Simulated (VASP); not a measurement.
Runs of VASP 6.6.1 on SnAs. Symmetry: Fm-3m, No. 225, cubic system. Conventional cell: a = 5.681 Å, b = 5.681 Å, c = 5.681 Å, α = 90.00°, β = 90.00°, γ = 90.00°. Around Sn (site symmetry m-3m) lie 6 As at 2.84 Å. As (site symmetry m-3m) is surrounded by 6 Sn at 2.84 Å. 

| k mesh | cutoff (eV) | mesh quality | gap on the mesh (eV) | pressure (GPa) |
| --- | --- | --- | --- | --- |
| 8 × 8 × 8 | 300 | not flagged | none | 1.1 |
| 8 × 8 × 8 | 250 | not flagged | none | - |
| 8 × 8 × 8 | 520 | not flagged | none | 1.4 |
| 8 × 8 × 8 | 450 | not flagged | none | 1.4 |
| 14 × 14 × 14 | 520 | not flagged | none | 1.4 |
| 8 × 8 × 8 | 700 | not flagged | none | 1.4 |
| 4 × 4 × 4 | 520 | coarse | none | (a) |
| 8 × 8 × 8 | 600 | not flagged | none | 1.4 |

Alike in all rows: task single point; level PBEsol; potentials or basis VASP PAW PBE potentials, release 64 (Sn_d, As); no spin polarisation; cell as given; smearing gaussian 0.02 eV.

**Question.** Fill in the values left out.

**Answer.** (a) 0.9.

Caveats: some runs use coarse meshes; the PAW data sets were made with another functional, which shifts forces and pressure a little; the cutoff is under 1.25 times the usual one of these potentials, so pressure, stress and relaxed cells hold a basis-set (Pulay) error (some runs).

A k mesh can miss the band edges, and the runs leave out spin-orbit coupling on As, Sn.

A gap of «none» marks a metal or a gap under the smearing width.

Run times: 8 timed runs behind this (PBEsol single point; inputs of 2 atoms) took 3.5 to 23 s of wall time each (median 6.9 s), on one MPI rank of Intel Xeon 6975P-C (Granite Rapids). Launch command: `mpirun -np 1 vasp_std > vasp.out`. The hosts were shared with other jobs.
